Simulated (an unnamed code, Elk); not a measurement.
Pb: computed DOS

```cif
data_structure
_symmetry_space_group_name_H-M 'Fm-3m'
_symmetry_Int_Tables_number 225
_cell_length_a 4.9895
_cell_length_b 4.9895
_cell_length_c 4.9895
_cell_angle_alpha 90.000
_cell_angle_beta 90.000
_cell_angle_gamma 90.000
_cell_volume 124.21
loop_
_atom_site_label
_atom_site_type_symbol
_atom_site_symmetry_multiplicity
_atom_site_Wyckoff_symbol
_atom_site_fract_x
_atom_site_fract_y
_atom_site_fract_z
_atom_site_occupancy
Pb1 Pb 4 a 0.00000 0.00000 0.00000 1
```

The runs use the primitive cell with vectors (0.000, 2.495, 2.495), (2.495, 0.000, 2.495), (2.495, 2.495, 0.000) Å, to which the k mesh refers.

Structure from Materials Project entry mp-20483 (possibly hypothetical), not relaxed further.

Spin–orbit coupling is left out, though it moves levels of the heavy atoms by tenths of an eV or more.

Theory: DFT, PBE, all-electron APW+lo, Dirac cores, scalar-relativistic bands (Elk 11.2.3 with local patches).

Settings: a Γ-centred 11×11×11 k mesh, Fermi–Dirac smearing of 0.0816 eV, R·Kmax = 8 on the mean sphere radius, lmax = 10, no spin polarisation; the unnamed code's LAPW agrees with Elk's plain run of this crystal in finding no gap (where the two part, Elk's levels and gaps are left out).

Q: Which of the resolved shells contributes most within 0.3 eV of the Fermi level?

A: Pb p, with 43 % of all states there; Pb s follows with 6 %.

Q: Tabulate the density of states.

A: States per eV and cell, averaged over 0.6 eV, from -11.9 to 6.4 eV, with energies (bin centres) from the Fermi level; empty bins are left out. The partial columns, the largest 5 alone, are parts inside the muffin-tin spheres by angular momentum, or the part between the spheres (interstitial), summed over atoms of an element.
| E (eV) | total | interstitial | Pb p | Pb s | Pb d | Pb f |
| --- | --- | --- | --- | --- | --- | --- |
| -11.7 | 0.02 | 0.01 | 0.00 | 0.01 | 0.00 | 0.00 |
| -11.1 | 0.13 | 0.05 | 0.00 | 0.08 | 0.00 | 0.00 |
| -10.5 | 0.21 | 0.07 | 0.01 | 0.13 | 0.00 | 0.00 |
| -10.0 | 0.27 | 0.09 | 0.01 | 0.17 | 0.00 | 0.00 |
| -9.4 | 0.34 | 0.11 | 0.01 | 0.21 | 0.00 | 0.00 |
| -8.8 | 0.44 | 0.13 | 0.02 | 0.29 | 0.00 | 0.00 |
| -8.2 | 0.65 | 0.17 | 0.02 | 0.45 | 0.01 | 0.00 |
| -7.6 | 0.70 | 0.16 | 0.02 | 0.51 | 0.01 | 0.00 |
| -7.1 | 0.63 | 0.12 | 0.01 | 0.49 | 0.01 | 0.00 |
| -6.5 | 0.07 | 0.01 | 0.00 | 0.06 | 0.00 | 0.00 |
| -4.2 | 0.01 | 0.01 | 0.01 | 0.00 | 0.00 | 0.00 |
| -3.6 | 0.16 | 0.09 | 0.07 | 0.00 | 0.00 | 0.00 |
| -3.0 | 0.38 | 0.20 | 0.16 | 0.01 | 0.01 | 0.00 |
| -2.4 | 0.88 | 0.45 | 0.37 | 0.04 | 0.01 | 0.00 |
| -1.9 | 0.71 | 0.35 | 0.30 | 0.05 | 0.01 | 0.00 |
| -1.3 | 0.37 | 0.17 | 0.15 | 0.04 | 0.01 | 0.00 |
| -0.7 | 0.51 | 0.24 | 0.22 | 0.04 | 0.01 | 0.00 |
| -0.1 | 0.54 | 0.26 | 0.23 | 0.03 | 0.02 | 0.00 |
| 0.5 | 0.53 | 0.25 | 0.23 | 0.03 | 0.02 | 0.00 |
| 1.0 | 0.60 | 0.28 | 0.27 | 0.03 | 0.03 | 0.00 |
| 1.6 | 0.72 | 0.33 | 0.33 | 0.02 | 0.03 | 0.01 |
| 2.2 | 0.82 | 0.37 | 0.39 | 0.02 | 0.03 | 0.01 |
| 2.8 | 0.77 | 0.33 | 0.38 | 0.02 | 0.03 | 0.01 |
| 3.3 | 0.72 | 0.30 | 0.36 | 0.01 | 0.03 | 0.01 |
| 3.9 | 0.67 | 0.27 | 0.36 | 0.01 | 0.03 | 0.01 |
| 4.5 | 0.63 | 0.24 | 0.36 | 0.01 | 0.02 | 0.01 |
| 5.1 | 0.55 | 0.19 | 0.33 | 0.01 | 0.02 | 0.01 |
| 5.7 | 0.42 | 0.15 | 0.24 | 0.01 | 0.02 | 0.00 |
| 6.2 | 0.40 | 0.18 | 0.17 | 0.01 | 0.03 | 0.00 |

Wall time: unnamed code, 8.9 s on one thread of Arm Neoverse V1. The hosts were shared with other jobs. The unnamed code was a development build.
